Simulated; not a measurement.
A point defect in BN

Theory: DFT PBE+D3(BJ), scalar-relativistic, plane waves, PAW. (420 eV cutoff, 2×2×2 k-mesh, shifted by half a step, Gaussian smearing of 0.01 eV, collinear spin)

Host crystal, relaxed:

```
CELL_PARAMETERS angstrom
1.25306 0.72345 3.29488
-1.25306 0.72345 3.29488
0.00000 -1.44691 3.29488
ATOMIC_POSITIONS crystal
B 0.99970 0.99970 0.99970
N 0.33274 0.33274 0.33274
```

Supercell of 32 atoms, rows in host cell vectors: -1 3 -1; -1 -1 3; 3 -1 -1. Atoms relax at the host's cell from a start displaced at random by 0.05 Å near the defect, so other minima may exist. The cell is small, so energies carry finite-size errors of tenths of an eV. The host's Kohn–Sham gap is 4.16 eV. Atoms are taken from and returned to the elements' standard states. Charged cells are corrected for image charges with the computed static dielectric tensor (mean 5.4) and aligned with the host's potential at far atoms (alignment terms reach 0.62 eV; the program doubts the alignment in some charges, where it is up to 0.62 eV). No band-filling term is added, and the Fermi level counts from the host's valence band top.

The defect is a foreign atom on a B site at (0.000, 0.000, 0.000) of the host cell.

```json
{"charge": "+1", "E_f at the valence band top (eV)": "4.56", "over the neutral state (eV)": "-1.07", "moment (μB)": "2.00", "largest move (Å)": "1.20", "atoms near the site": "1 N at 1.78 Å, 2 N at 1.79 Å"}
{"charge": "0", "E_f at the valence band top (eV)": "5.63", "over the neutral state (eV)": "0.00", "moment (μB)": "1.00", "largest move (Å)": "1.21", "atoms near the site": "3 N at 1.81 Å"}
{"charge": "-1", "E_f at the valence band top (eV)": "9.16", "over the neutral state (eV)": "3.53", "moment (μB)": "4.00", "largest move (Å)": "1.29", "atoms near the site": "1 N at 1.90 Å, 2 N at 1.92 Å, 1 B at 2.42 Å"}
```

Among the charges computed the stable one is +1 at the valence band top, changing to 0 at 1.07 eV, changing to -1 at 3.53 eV.

Task: Which element is it? Judge by the nearest distance in charge 0 and covalent radii.
A. Tl
B. N
C. Fe
D. Ta
E. Hf

Result: C. The nearest neighbour is N at 1.81 Å, and the summed covalent radii with N are 2.03 Å for Fe, 2.46 Å for Hf, 1.42 Å for N, 2.41 Å for Ta, 2.16 Å for Tl, so Fe fits best. Bonds can miss such sums by a tenth of an ångström or more.

This form isn't the usual stable structure of the compound.

Wall times with 32 atoms in the input, where recorded: PBE+D3(BJ) single point, 1.3 s on 4 threads of Intel Xeon Platinum 8259CL (Skylake/Cascade Lake); PBE+D3(BJ) relaxation (3 runs), 5.4 to 8 min each on 4 threads of Arm Neoverse V1. Launch command: `dft run input.yaml --threads 4 --pin off --max-ram 10240MiB --backend cpu --events-out ev --progress --plain --runs-dir out`. This isn't a like-for-like benchmark. The machines were shared with other jobs. The program was a development build.
